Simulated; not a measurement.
# SiC (Moissanite 3C) (F-43m): settings compared, part 2 of 2

The steps go on from the part before.

## 5. Relaxation of cell and atoms, PBEsol+D4

Contents of input.yaml:

```yaml
crystal:
  lattice:
    - [0.0, 2.179, 2.179]
    - [2.179, 0.0, 2.179]
    - [2.179, 2.179, 0.0]
  atoms:
    - { symbol: Si, position: [0.0, 0.0, 0.0] }
    - { symbol: C, position: [0.75, 0.75, 0.75] }
hamiltonian:
  xc: pbesol
  pseudopotentials: { kind: paw }
  dispersion: d4
kpoints:
  mp_grid: { grid: [10, 10, 10] }
scf:
  occupations: { method: fermi_dirac, width: 0.05 }
output:
  forces: true
  stress: true
relax:
  f_tol: 0.01
  max_steps: 40
  cell: { stress_tol: 0.05 }
```

Potentials or basis: built-in PAW.

Command:

```console
> dft run input.yaml --threads 2 --pin off --max-ram 5632MiB --backend cpu --events-out ev --progress --plain --runs-dir out
```

Log:

```text
Warning: RAYON_NUM_THREADS=2 ignored (pool sized by the plan → 2); use --threads N
Engine: dft, x86_64-unknown-linux-gnu
Pseudopotentials: kind: paw
Pseudopotential: Si, paw, valence charge 4, recommended cutoff 420 eV (normal), Si.paw
Pseudopotential: C, paw, valence charge 4, recommended cutoff 420 eV (normal), C.paw
Functional definition: PBEsol
  exchange = pbesol_x
  correlation = pbesol_c
Crystal: 2 atoms, lattice volume = 20.692 Å³
Basis set: ecut = 420 eV, 411 PW (Γ), exchange–correlation on 48×48×48 points (8 copies of the dense FFT grid, shifted against one another)
Bands: 8, of which v1, the nominal top of the filled ones, is band 4 counted from 1 (3 counted from 0)
Symmetry: 24 space group operations
Space group: F-43m (ITA 216), of the structure as read, at distance tolerance 2.7e-5 Å
k-points: 47 of 1000 (time reversal used)
Non-local potential: Si, projectors of the file, l = 0: 2, l = 1: 2, l = 2: 2
Non-local potential: C, projectors of the file, l = 0: 2, l = 1: 2, l = 2: 1
PAW form: soft (Blöchl's): semilocal exchange-correlation on the pseudo side does not see the compensation charge
PAW frozen core: Si, regenerated for the run's functional, and the local potential with it (the file was generated under x = pbe(κ = 0.804, μ = 0.2195149727645171), c = pbe(β = 0.06672455060314922))
PAW frozen core: C, regenerated for the run's functional, and the local potential with it (the file was generated under x = pbe(κ = 0.804, μ = 0.2195149727645171), c = pbe(β = 0.06672455060314922))
PAW one-centre angular grid: Si, 110 points (default); XC on 64 Gauss nodes
PAW one-centre angular grid: C, 110 points (default); XC on 64 Gauss nodes
Initial density: superposition of atomic densities (neutral atoms: chi_scale 0, normalization atom), corrected by the library's trained network
Initial wavefunctions: pseudopotential atomic-orbital guess
Functional: x = pbesol(κ = 0.804, μ = 0.12345679012345678), c = pbesol(β = 0.046)
SCF iter   1: F=—  HF=-869.083040 eV  |F-HF|=—  |Δ(HF+E_count)|=         —  Δρ=8.22e-3  dr2=1.69e-2  ethr=1.77e-3  ⟨swp⟩=5.6  Hψ=3061  notcnv=0
preconditioner: auto → none  [insulator: Δε(μ)=1.138 eV  Ē_g=13.946 eV  σ=0.050 eV  W_gap=1.00  n_scr=0 (ndim 8)  ℏωp=23.1 eV  f_vac=0.000  D(μ)=0.00/eV (n_scr^D=0)  ε∞_Penn≈3.7]
SCF iter   2: F=—  HF=-869.078418 eV  |F-HF|=—  |Δ(HF+E_count)|=   4.62e-3  Δρ=2.40e-3  dr2=9.78e-4  ethr=2.11e-4  ⟨swp⟩=2.6  Hψ=1012  notcnv=0
[... 30 lines left out ...]
iter 1 solved again at ethr=1.16e-7 eV; its pass at ethr=3.10e-3 eV (dr2=9.27e-6 eV) is discarded
SCF iter   1: F=—  HF=-869.080153 eV  |F-HF|=—  |Δ(HF+E_count)|=         —  Δρ=5.22e-5  dr2=1.03e-7  ethr=1.16e-7  ⟨swp⟩=3.1  Hψ=4112  notcnv=0
preconditioner: auto → none  [insulator: Δε(μ)=1.233 eV  Ē_g=14.087 eV  σ=0.050 eV  W_gap=1.00  n_scr=0 (ndim 8)  ℏωp=23.2 eV  f_vac=0.000  D(μ)=0.00/eV (n_scr^D=0)  ε∞_Penn≈3.7]
SCF iter   2: F=—  HF=-869.080154 eV  |F-HF|=—  |Δ(HF+E_count)|=   4.09e-7  Δρ=2.50e-5  dr2=2.36e-8  ethr=1.29e-9  ⟨swp⟩=2.1  Hψ=558  notcnv=0
SCF iter   3: F=—  HF=-869.080154 eV  |F-HF|=—  |Δ(HF+E_count)|=   2.72e-8  Δρ=6.43e-6  dr2=4.54e-9  ethr=2.94e-10  ⟨swp⟩=2.0  Hψ=565  notcnv=0
SCF iter   4: F=-869.080154 eV  HF=-869.080154 eV  |F-HF|=2.22e-11  |Δ(HF+E_count)|=  1.71e-10  Δρ=5.49e-7  dr2=1.56e-11  ethr=1.00e-12  ⟨swp⟩=4.4  Hψ=1714  notcnv=0
SCF 4 converged in 4 iterations: F = -869.080154 eV  dr2 = 1.56e-11
relax step   4: F+E_penalty+E_count = -869.08015353 eV  Δ(F+E_penalty+E_count) = +4.328e-4 eV  max|allowed force component| = 1.018e-16 eV/Å  Δτ_max = 0.0000 Å  P = -0.018 GPa  Ω = 20.449 Å³  stress off target by 1.78e-2 GPa  SCF on the basis re-selected at this cell (its energy is not comparable with the rows above)  (4 SCF iters)
basis re-selected at this cell: Δ(F+E_penalty+E_count) = +4.328e-4 eV, ΔP = -0.039 GPa vs the last step (what re-selecting the basis moved, of the pressure what is left beyond the Pulay correction that the steps carried, after the strain that the cell walked since its last selection, with what the two solves' SCF thresholds leave and, on support functions, any second-order correction that the steps lacked; it is no measure of the basis error at this ecutwfc). This SCF's stress stands 1.78e-2 GPa from its target on what of the cell is left free (relax.cell.stress_tol is 5.00e-2 GPa) and its largest allowed force component is 1.02e-16 eV/Å (relax.f_tol is 1.00e-2 eV/Å): within both
SCF converged after 4 iterations
Free energy (F): -869.080154 eV
Harris-Foulkes:  -869.080154 eV  (|F-HF|=2.22e-11)
Internal energy: -869.080153 eV  (E = F + TS)
E sigma→0 (E₀):  -869.080154 eV
Entropy (-TS):   -0.000000 eV (-0.000 meV/atom)
Fermi energy:    10.203796 eV
--- Per-component energies (eV) ---
  E_band       = 29.018291
  E_kinetic    = 135.897111
  E_local      = -103.082606  (includes V_loc(G=0)·N_el)
  E_nonlocal   = 52.136594
  E_hartree    = 31.422520
  E_xc         = -104.826298
  E_vxc        = -109.412206  (∫ρ·V_xc dr)
  E_paw        = -594.398438  (= ΣΔE_a)
  E_vpaw       = -9.365660  (= ΣTr[D̂ρ^β])
  E_aug_tail   = 0.000016  (compensation charges beyond the density's cutoff)
  E_ewald      = -285.905845
  E_disp       = -0.375868  (pairwise vdW)
  E_core_change = 0.052661  (= ΣΔE_core)
  E_smearing   = -0.000000  (= −TS)
  E_closure    = 0.000000  (closes the sum)
  Σ components = -869.080154   (vs F -869.080154, Δ=0.00e0)
--- Forces (eV/Å), atoms counted from 1 ---
  atom   1  Si    -0.00000000    -0.00000000     0.00000000
  atom   2  C      0.00000000     0.00000000    -0.00000000
  max |Σ_I F_I| component: 9.25e-17 eV/Å
--- Stress (GPa, compression-positive) ---
       -0.017752      -0.000000      -0.000000
       -0.000000      -0.017752       0.000000
       -0.000000       0.000000      -0.017752
  P = ⅓ Tr σ = -0.0178 GPa (-0.178 kbar)
--- Relaxed structure (3 steps of the walk, 3 accepted, 1 SCFs on fresh bases) ---
  F+E_penalty+E_count = -869.08015353 eV   max|allowed force component| = 1.018e-16 eV/Å   (the final SCF, on the basis selected at the relaxed cell)
  cell:  # Å, volume = 20.4493 Å³
    - [-2.5476860164477963e-35, 2.1704483018535687, 2.1704483018535687]
    - [2.1704483018535687, 2.2929174148030163e-34, 2.1704483018535687]
    - [2.1704483018535687, 2.1704483018535687, 7.643058049343387e-34]
  atoms:
    - { symbol: Si, position: [1.2521343527070144e-34, -1.1048244288591304e-34, -6.628946573154783e-35] }
    - { symbol: C, position: [0.75, 0.75, 0.75] }
```

Run time: 4.9 s. Hardware: 2 threads of Intel Xeon at 2.70GHz, shared host; peak memory 0.32 GiB.

Results:

* Free energy: -869.0802 eV
* Relaxed volume: 10.22 Å³/atom
* Relaxed cell: a = 3.069 Å, b = 3.069 Å, c = 3.069 Å, α = 60.00°, β = 60.00°, γ = 60.00°
* Space group after relaxing (to 0.05 Å): F-43m (No. 216)
* Energy gained by relaxing: 1.0 meV/atom
* Ionic steps: 4
* Pressure after relaxing: 0.0 GPa
* Band gap on the k mesh: 1.23 eV

The path:
| step | energy change (eV) | largest force (eV/Å) | volume (Å³) |
| --- | --- | --- | --- |
| 1 | 0.0000 | 0.0000 | 20.69 |
| 2 | -0.0018 | 0.0000 | 20.56 |
| 3 | -0.0024 | 0.0000 | 20.45 |
| 4 | -0.0020 | 0.0000 | 20.45 |

Final structure:
```cif
data_structure
_symmetry_space_group_name_H-M 'P 1'
_symmetry_Int_Tables_number 1
_cell_length_a 3.0695
_cell_length_b 3.0695
_cell_length_c 3.0695
_cell_angle_alpha 60.000
_cell_angle_beta 60.000
_cell_angle_gamma 60.000
_cell_volume 20.45
loop_
_atom_site_label
_atom_site_type_symbol
_atom_site_fract_x
_atom_site_fract_y
_atom_site_fract_z
_atom_site_occupancy
Si1 Si 0.00000 0.00000 0.00000 1
C1 C 0.75000 0.75000 0.75000 1
```

Caveat: the plane-wave basis is chosen anew once the cell has moved, so the energies of steps on either side of that aren't comparable; the PAW data sets come from PBE, with cores solved anew for the run's functional, which leaves a small shift of forces and pressure. A k mesh can miss the band edges.

## 6. Relaxation of cell and atoms, RPBE+D3(BJ)

Edit input.yaml of step 5 so:

```diff
@@ -9,5 +9,5 @@
 hamiltonian:
-  xc: pbesol
+  xc: rpbe
   pseudopotentials: { kind: paw }
-  dispersion: d4
+  dispersion: d3bj
 kpoints:
```

Potentials or basis: built-in PAW.

Command:

```console
> dft run input.yaml --threads 2 --pin off --max-ram 5632MiB --backend cpu --events-out ev --progress --plain --runs-dir out
```

It took 6.4 s on 2 threads of Intel Xeon at 2.70GHz, shared host; peak memory 0.32 GiB.

It converged, with:

| Item | Value |
| --- | --- |
| Free energy | -893.8103 eV |
| Relaxed volume | 9.63 Å³/atom |
| Relaxed cell | a = 3.008 Å, b = 3.008 Å, c = 3.008 Å, α = 60.00°, β = 60.00°, γ = 60.00° |
| Space group after relaxing (to 0.05 Å) | F-43m (No. 216) |
| Energy gained by relaxing | 37.2 meV/atom |
| Ionic steps | 7 |
| Pressure after relaxing | 0.0 GPa |
| Band gap on the k mesh | 1.29 eV |

Step by step:
| step | energy change (eV) | largest force (eV/Å) | volume (Å³) |
| --- | --- | --- | --- |
| 1 | 0.0000 | 0.0000 | 20.69 |
| 2 | -0.0578 | 0.0000 | 19.93 |
| 3 | -0.0759 | 0.0000 | 19.19 |
| 4 | -0.0760 | 0.0000 | 19.27 |
| 5 | -0.0744 | 0.0000 | 19.27 |
| 6 | -0.0745 | 0.0000 | 19.25 |
| 7 | -0.0745 | 0.0000 | 19.25 |

Final structure:
```
CELL_PARAMETERS angstrom
0.00000 2.12720 2.12720
2.12720 0.00000 2.12720
2.12720 2.12720 0.00000
ATOMIC_POSITIONS crystal
Si 0.00000 0.00000 0.00000
C 0.75000 0.75000 0.75000
```

Caveat: the plane-wave basis is chosen anew once the cell has moved, so the energies of steps on either side of that aren't comparable; the PAW data sets come from PBE, with cores solved anew for the run's functional, which leaves a small shift of forces and pressure.

## 7. The runs side by side

```csv
task,level,cell,smearing,gap on the mesh (eV),pressure (GPa),relaxed volume (Å³/atom)
single point,PBE,as given,gaussian 0.029 eV,1.36,3.3,-
single point,PBE,as given,gaussian 0.03 eV,1.36,3.3,-
relaxation of cell and atoms,PBEsol+D3(BJ),relaxed,fermi-dirac 0.05 eV,1.23,0.0,10.16
relaxation of cell and atoms,PBEsol+D4,relaxed,fermi-dirac 0.05 eV,1.23,0.0,10.22
relaxation of cell and atoms,RPBE+D3(BJ),relaxed,fermi-dirac 0.05 eV,1.29,0.0,9.63
```

Alike in all rows: potentials or basis built-in PAW; no spin polarisation; k mesh 10 × 10 × 10; cutoff (eV) 420.

Caveats: the plane-wave basis is chosen anew once the cell has moved, so the energies of steps on either side of that aren't comparable (some runs); the PAW data sets come from PBE, with cores solved anew for the run's functional, which leaves a small shift of forces and pressure (some runs).

Total energies depend on the potentials used, so only differences within one code and one set of settings carry meaning.

## 8. How close it comes

Step 2. Against the measured gap of SiC, 2.4 eV (indirect; quoted in “Insight into the structural, elastic and electronic properties of a new orthorhombic 6O-SiC polytype”, 2020, pmc:7200658), the calculated 1.36 eV is off by -1.04 eV. The value is that of PBE on a finite k mesh, which can miss the band edges, without temperature or zero-point motion. Semilocal functionals fall short of measured gaps as a rule.

Step 3. Measured gap of SiC: 2.4 eV (indirect; quoted in “Insight into the structural, elastic and electronic properties of a new orthorhombic 6O-SiC polytype”, 2020, pmc:7200658). This calculation gives 1.36 eV (-1.04 eV). The value is that of PBE on a finite k mesh, which can miss the band edges, without temperature or zero-point motion. Semilocal functionals fall short of measured gaps as a rule.
